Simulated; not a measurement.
Simulated. Plane-wave DFT: an element X is put into a periodic supercell of the crystal below and the atoms relax. X is one of the candidates, and is told by the neutral defect's formation energy over the elements (uncorrected), its moments where the run had spin, and its relaxed neighbours, eight at most.

```
cell
1.0
     2.7562    1.5913    4.8457
    -2.7562    1.5913    4.8457
     0.0000   -3.1826    4.8457
In O
4 6
Direct
  0.6426 0.6426 0.6426
  0.8574 0.8574 0.8574
  0.3574 0.3574 0.3574
  0.1426 0.1426 0.1426
  0.0459 0.7500 0.4541
  0.7500 0.4541 0.0459
  0.4541 0.0459 0.7500
  0.9541 0.2500 0.5459
  0.5459 0.9541 0.2500
  0.2500 0.5459 0.9541
```

| quantity | value |
| --- | --- |
| host atoms in supercell | 40 |
| functional | PBEsol |
| wave cutoff | 420 eV |
| k mesh | 2, 2, 2 |
| k shift | 0.5, 0.5, 0.5 mesh steps |
| gaussian smearing | 0.02 eV |
| start displacement | 0 angstrom |
| electrons started on | no chosen atoms |
| candidate elements | Ca, Sc, Sr, Y, La, Eu |
| found formation energy | -3.822 eV |
| found largest move from host sites | 0.245 angstrom |

| supercell vector | supercell times a (host cell vectors) | supercell times b (host cell vectors) | supercell times c (host cell vectors) |
| --- | --- | --- | --- |
| A | -1 | 1 | 1 |
| B | 1 | -1 | 1 |
| C | 1 | 1 | -1 |

```
change element  change kind  change place a (host cell vectors)  change place b (host cell vectors)  change place c (host cell vectors)
             X        on In                              0.6426                              0.6426                              0.6426
```

```json
{"found neighbour element": "O", "found neighbour distance (angstrom)": "2.269"}
{"found neighbour element": "O", "found neighbour distance (angstrom)": "2.269"}
{"found neighbour element": "O", "found neighbour distance (angstrom)": "2.269"}
{"found neighbour element": "O", "found neighbour distance (angstrom)": "2.488"}
{"found neighbour element": "O", "found neighbour distance (angstrom)": "2.488"}
{"found neighbour element": "O", "found neighbour distance (angstrom)": "2.488"}
```

Problem. Which element is X?

Solution. La.

Caveats: the atoms kept the symmetry of the start, so a distorted state could lie lower; the supercell is small.

Timing: 4 timed runs behind this (inputs of 10 to 40 atoms) took 3.4 to 46 s of wall time each, on 8 threads of Arm Neoverse V2. Among them: PBEsol single point (40 atoms), 3.4 s; PBEsol cell relaxation (10 atoms), 11 s; PBEsol relaxation (40 atoms), 46 s. Launch command: `dft run input.yaml --threads 8 --pin off --max-ram 16384MiB --backend cpu --events-out ev --progress --plain --runs-dir out`. Each time covers all that its run computed. The machines were shared, so the times are rough. The program was a development build.
